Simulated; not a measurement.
Crystal: SnSe.

```xyz
2
Lattice="0.0000 3.0100 3.0100 3.0100 0.0000 3.0100 3.0100 3.0100 0.0000" Properties=species:S:1:pos:R:3 pbc="T T T"
Sn    0.0000    0.0000    0.0000
Se    3.0100    3.0100    3.0100
```

Measurements of this composition are mostly on another form, of space group No. 62.

Base run:

| Quantity | Value |
| --- | --- |
| Program | unnamed code |
| Functional | PBE |
| Potentials or basis | all-electron LAPW, scalar-relativistic |
| Cutoff | 190 eV (chosen from the basis error) |
| Basis error allowed | 0.001 eV/atom |
| k mesh | 8 × 8 × 8 |
| Occupations | gaussian, width 0.011 eV |
| Spin | no spin polarisation |

Its results: band gap on the k mesh 0.58 eV, direct; pressure 0.9 GPa.

Q: The run is repeated on the same cell with these changes: functional from PBE to r2SCAN; occupations from gaussian, width 0.011 eV to fermi-dirac, width 0.05 eV. What comes out?

A: Band gap on the k mesh 0.46 eV, direct; pressure -0.1 GPa.

Caveats: spin-orbit coupling is left out, which moves the levels of the heavy elements; the mesh misses the band edges, which the band path finds closer together (some runs).

Wall time of the runs with 2 atoms in the input: PBE single point, 5.4 s; r2SCAN band structure, 10 s. They ran on one thread of Arm Neoverse V2. Each time covers all that its run computed. The hosts were shared, so the times are rough. The program was a development build.
